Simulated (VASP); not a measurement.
The system is CaMg2.

```
Ca Mg
1.0
     3.46829    0.00000    0.00000
    -1.73414    3.00363    0.00000
     0.00000    0.00000   16.79852
Ca Mg
2 4
Direct
  0.66667 0.33333 0.25000
  0.33333 0.66667 0.75000
  0.33333 0.66667 0.42094
  0.33333 0.66667 0.07906
  0.66667 0.33333 0.92094
  0.66667 0.33333 0.57906
```

The cell comes from a database or a generator and needn't be the stable form of this composition.

| Quantity | Value |
| --- | --- |
| Program | VASP 6.6.1 |
| Task | single point |
| Functional | PBE |
| Potentials or basis | VASP PAW PBE potentials, release 64 (Ca_sv, Mg) |
| Cutoff | 520 eV |
| k mesh | 9 × 9 × 2 |
| Occupations | fermi-dirac, width 0.05 eV |
| Spin | no spin polarisation |

On this cell: pressure 0.1 GPa; largest force 0.118 eV/Å; band gap on the k mesh none (metal or under the smearing width).

The same run follows on a disturbed copy (atoms moved at random, drawn with an rms of 0.05 Å):

```xyz
6
Lattice="3.4683 0.0000 0.0000 -1.7341 3.0036 0.0000 0.0000 0.0000 16.7985" Properties=species:S:1:pos:R:3 pbc="T T T"
Ca    1.7508    0.9737    4.1713
Ca   -0.0065    1.9937   12.6172
Mg   -0.0118    1.9578    7.0753
Mg    0.0413    1.9488    1.3541
Mg    1.7399    0.9720   15.4607
Mg    1.7702    1.0037    9.6590
```

**Question.** What changes?

**Answer.** The energy (extrapolated to zero smearing) moves by +1.2 meV/atom; pressure 0.1 GPa; largest force 0.218 eV/Å; band gap on the k mesh none (metal or under the smearing width).

Forces in eV/Å, atoms in the order of the input:
```
Ca   0.001 -0.014  0.110
Ca   0.014 -0.003 -0.128
Mg   0.024  0.019  0.011
Mg  -0.018  0.015 -0.217
Mg   0.005  0.001  0.180
Mg  -0.027 -0.018  0.045
```

Stress tensor (GPa, compression positive):
```
 0.97  0.04  0.01
 0.04  0.88  0.00
 0.01  0.00 -1.51
```

Cost: of two timed runs behind this (PBE single point; inputs of 6 atoms), the shorter took 2.5 min of wall time and the longer 8.5 min, on one MPI rank of Intel Xeon Platinum 8259CL (Skylake/Cascade Lake). Launch command: `mpirun -np 1 vasp_std > vasp.out`. The hosts were shared, so the times are rough.
